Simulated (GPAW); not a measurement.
Runs of GPAW 26.7.0 on TaS2. It takes space group P6_3/mmc (No. 194, hexagonal). Conventional cell: a = 3.339 Å, b = 3.339 Å, c = 12.551 Å, α = 90.00°, β = 90.00°, γ = 120.00°. Ta (site symmetry -6m2) is surrounded by 6 S at 2.47 Å. S (site symmetry 3m) has 3 Ta at 2.47 Å as nearest neighbours. The cell is a database's computed one.

| task | level | potentials or basis | spin | cell | k mesh | cutoff (eV) | maxiter | band path | band points | spin axis theta (degrees) | spin axis phi (degrees) | mesh quality | gap on the mesh (eV) | pressure (GPa) | relaxed volume (Å³/atom) | largest force (eV/Å) |
| --- | --- | --- | --- | --- | --- | --- | --- | --- | --- | --- | --- | --- | --- | --- | --- | --- |
| band structure | SOGGA | PAW data sets generated in the run's folder for this functional, pw | SOC, no magnetisation | as given | 6 × 6 × 2 | 600 | 150 | GMKGALHA,LM,KH | 60 | 90 | 0 | coarse | - | -2.7 | - | 0.02 |
| single point | LDA | the program's PAW data sets (release 1.2.1) made for this functional, pw | off | as given | 7 × 7 × 2 | 500 | 80 | - | - | - | - | not flagged | none | -5.6 | - | (c) |
| relaxation of cell and atoms | AM05+D4 | PAW data sets generated in the run's folder for this functional, pw | off | relaxed | 6 × 6 × 2 | 600 | 150 | - | - | - | - | coarse | none | 0.0 | 18.40 | - |
| relaxation of cell and atoms | revPBE+D3(BJ) | the program's PAW data sets (release 1.2.1) made for this functional, pw | off | relaxed | 6 × 6 × 2 | 600 | 150 | - | - | - | - | coarse | none | 0.0 | (a) | - |
| band structure | LDA | the program's PAW data sets (release 1.2.1) made for this functional, pw | SOC, no magnetisation | as given | 6 × 6 × 2 | 600 | 150 | GMKGALHA,LM,KH | 100 | 0 | 0 | coarse | - | (d) | - | 0.23 |
| relaxation of cell and atoms | PBEsol+D3 | PAW data sets generated in the run's folder for this functional, pw | off | relaxed | 6 × 6 × 2 | 600 | 150 | - | - | - | - | coarse | none | 0.0 | (b) | - |
| relaxation of cell and atoms | OLYP+D3 | PAW data sets generated in the run's folder for this functional, pw | off | relaxed | 6 × 6 × 2 | 600 | 150 | - | - | - | - | coarse | none | 0.0 | 17.67 | - |
| band structure | PBEint | PAW data sets generated in the run's folder for this functional, pw | SOC, no magnetisation | as given | 6 × 6 × 2 | 600 | 150 | GMKGALHA,LM,KH | 80 | 0 | 0 | coarse | - | -1.2 | - | 0.10 |
| relaxation of cell and atoms | revPBE+D4 | the program's PAW data sets (release 1.2.1) made for this functional, pw | off | relaxed to -2 GPa | 6 × 6 × 2 | 600 | 150 | - | - | - | - | coarse | none | -1.9 | - | 0.03 |
| phonons | optB88-vdW | GPAW PAW data sets (gpaw-data 1.2.1), pw | off | atoms relaxed | 9 × 9 × 3 | 600 | 150 | - | - | - | - | not flagged | none | - | - | - |

Alike in all rows: smearing fermi-dirac 0.05 eV.

Problem. Estimate the missing entries.

Solution. (a) 17.59; (b) 17.64; (c) 0.28; (d) -5.5.

Caveats: some runs use coarse meshes; the real-space grid changes only in steps as the cell moves (some runs); spin-orbit coupling was added after a scalar SCF, so levels and gaps hold it while energy, forces, pressure and moments don't (some runs); this program's spin-orbit splittings come out too wide for heavy elements (some runs); the cutoff is short for stress and forces, so pressures can be off by a GPa or more (some runs); the PAW data sets were made with another functional, which shifts forces and pressure a little (some runs).

A k mesh can miss the band edges, and rows without SOC leave out spin-orbit coupling on Ta.

A gap of «none» marks a metal or a gap under the smearing width.

Timing: 10 timed runs behind this took 55 s to 35 min of wall time each (median 8.6 min), on one thread of Arm Neoverse V1 or Arm Neoverse V2. Among them: LDA single point (6 atoms), 55 s; PBEint band structure (6 atoms), 4.4 min; revPBE+D4 cell relaxation (6 atoms), 8.5 min; PBEsol+D3 cell relaxation (6 atoms), 8.7 min; AM05+D4 cell relaxation (6 atoms), 15 min; optB88-vdW phonon run, 35 min. This isn't a like-for-like benchmark. The hosts were shared, so the times are rough.
